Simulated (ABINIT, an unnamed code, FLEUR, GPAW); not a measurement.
How the band gap moves from PBE to LDA

Computed band gap (eV) at each level. Gaps hold for the cell as given (a database cell, not always the measured one). They are the smaller of the mesh's gap and, where one was run, the band path's. Brackets give the space group and the cell's volume in Å³ per atom. Among the elements in a form other than the usual one at room conditions: C. Spin polarisation and spin-orbit coupling are off unless named.

- PBE: ABINIT (JTH PAW PBE v2.0) for P, ZnCu2SnS4, Se, CsPbCl3; the unnamed code (all-electron LAPW, scalar-relativistic) for Li2Se, LiH, KF; GPAW (GPAW PAW data sets (gpaw-data 1.2.1)) for Cl; FLEUR (all-electron) for C; cutoffs 408 to 680 eV for plane waves; k meshes of 64 to 1331 points
- LDA: ABINIT (JTH PAW LDA v2.0) for ZnCu2SnS4, Se, CsPbCl3; the unnamed code (all-electron LAPW, scalar-relativistic) for Li2Se, LiH, KF; FLEUR (all-electron) for P, C; GPAW (the program's PAW data sets (release 1.2.1) made for this functional) for Cl; cutoffs 408 to 680 eV for plane waves; k meshes of 64 to 1331 points

| crystal | PBE | LDA |
| --- | --- | --- |
| P (Cmce, 4 atoms; 20.46) | 0.10 | under 0.05 |
| ZnCu2SnS4 (I-4, 8 atoms; 20.02) | 0.28 | 0.17 |
| Se (P3_121, 3 atoms; 27.26) | 1.03 | 0.92 |
| CsPbCl3 (Pm-3m; 35.22) | 1.94 | 1.74 |
| Cl (Cmce, 4 atoms; 29.05) | 2.48 | 2.30 |
| Li2Se (Fm-3m; 18.05) | 2.98 | 2.81 |
| LiH (Fm-3m; 8.45) | 3.02 | 2.66 |
| C (P6_3/mmc, 12 atoms; 5.67) | 4.37 | 4.32 |
| KF (Fm-3m; 19.07) | 6.18 | 5.80 |

LDA lies below PBE in 9 of 9 crystals, with a median shift of -0.17 eV (-0.38 eV for KF to -0.05 eV for C); a straight line gives LDA ≈ 0.97 × PBE - 0.10 eV with a scatter of 0.09 eV. It finds next to no gap in P, which counts as 0 in these figures. The figures use the values as printed. No column holds spin-orbit coupling, which bears on the band edges of Se, CsPbCl3, Li2Se. LDA stands for any of its common fits to the electron gas. Columns can differ in programs, potentials, basis sets, cutoffs, meshes, task and smearing within a row, which adds scatter of its own. Where several set-ups ran one level, the entry is one near their median; a run lay far from it for CsPbCl3.

Cost: PBE single point in the unnamed code (2 atoms), 1.4 s on one thread. Time covers all that its run computed. The hosts were shared, and the unnamed code was a development build.
